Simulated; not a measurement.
Zr7N4O8: Quadrupolar parameters

The cell is a computed structure from the Materials Project (it need not be an observed phase).

```
Zr N O
1.0
     6.27444    0.00000    0.00000
    -1.01074    6.21478    0.00000
    -1.02500   -1.25564    6.15913
Zr N O
7 4 8
Direct
  0.40029 0.70007 0.87038
  0.99545 0.00911 0.01323
  0.13407 0.59982 0.31783
  0.31148 0.12711 0.59230
  0.70473 0.86716 0.38294
  0.85747 0.38188 0.70337
  0.61560 0.29167 0.14352
  0.58029 0.17800 0.43510
  0.67090 0.93085 0.06289
  0.07397 0.92297 0.32467
  0.93802 0.33806 0.07070
  0.81752 0.56858 0.43218
  0.57450 0.43913 0.82417
  0.17215 0.41141 0.57330
  0.90961 0.05802 0.68188
  0.42473 0.58087 0.18225
  0.42658 0.80758 0.58022
  0.32294 0.09662 0.92312
  0.06959 0.69082 0.88604
```

Atoms are numbered from 1 in the order listed; like atoms form one site, named after its first atom.

All values are calculated (DFT, PBE, plane waves and PAW, scalar-relativistic, 420 eV cutoff, Γ-centred 4×4×4 k-points, Fermi–Dirac smearing 0.02 eV), not measured.

Conventions: |V_zz| ≥ |V_yy| ≥ |V_xx|, η = (V_xx − V_yy)/V_zz, C_Q = eQV_zz/h.

⁹¹Zr: I = 5/2, Q = -176.0 mb; ¹⁴N: I = 1, Q = 20.44 mb; O-17: I = 5/2, Q = -25.58 mb. Q values from Pyykkö, Mol. Phys. 116, 1328 (2018).

```csv
site,atoms (order as listed),first shell,V_zz (10²¹ V/m²),η,C_Q (MHz)
Zr1,1,"4 O at 2.09–2.23 Å, 1 N at 2.11 Å; also 1 O at 2.46 Å",8.81,0.64,-37.5
Zr2,2,"3 N at 2.10–2.15 Å, 3 O at 2.18–2.23 Å",12.78,0.13,-54.4
Zr3,3,"2 N at 2.12–2.13 Å, 4 O at 2.15–2.32 Å",8.55,0.60,-36.4
Zr4,4,"2 N at 2.10–2.15 Å, 4 O at 2.13–2.44 Å; also 1 O at 2.66 Å",-4.60,0.97,19.6
Zr5,5,"3 N at 2.13–2.38 Å, 4 O at 2.16–2.34 Å",7.88,0.75,-33.5
Zr6,6,"5 O at 2.10–2.25 Å, 2 N at 2.28–2.38 Å",4.02,0.83,-17.1
Zr7,7,"3 N at 2.13–2.34 Å, 4 O at 2.17–2.37 Å",4.95,0.90,-21.1
N8,8,4 Zr at 2.10–2.28 Å,1.28,0.16,0.634
N9,9,4 Zr at 2.10–2.34 Å,-1.82,0.80,-0.901
N10,10,4 Zr at 2.12–2.38 Å,-1.71,0.92,-0.847
N11,11,4 Zr at 2.13–2.38 Å,-1.74,0.63,-0.861
O12,12,4 Zr at 2.17–2.34 Å,1.84,0.89,-1.14
O13,13,4 Zr at 2.10–2.44 Å,2.07,0.56,-1.28
O14,14,4 Zr at 2.13–2.46 Å,1.77,0.49,-1.09
O15,15,3 Zr at 2.10–2.18 Å; also 1 Zr at 2.66 Å,1.26,0.51,-0.778
O16,16,4 Zr at 2.15–2.34 Å,1.98,0.92,-1.22
O17,17,4 Zr at 2.09–2.33 Å,1.78,0.44,-1.10
O18,18,4 Zr at 2.14–2.60 Å,1.71,0.65,-1.06
O19,19,3 Zr at 2.09–2.19 Å; also 1 Zr at 2.88 Å,1.78,0.68,-1.10
```

Without spin–orbit coupling (the program notes it for Zr) the gradients can shift by some per cent, and by up to a factor of two, as the program warns. Where η is near 1 the sign of V_zz means little.

Hardware: 1 thread of Intel Xeon Platinum 8375C CPU @ 2.90GHz (Ice Lake) (x86_64; 48 cores open to the job, memory cap 2.5 GiB, no GPU), a shared host with a load of 0.6 a core. Wall time 97 s, CPU time 96 s, peak memory 0.9 GiB.
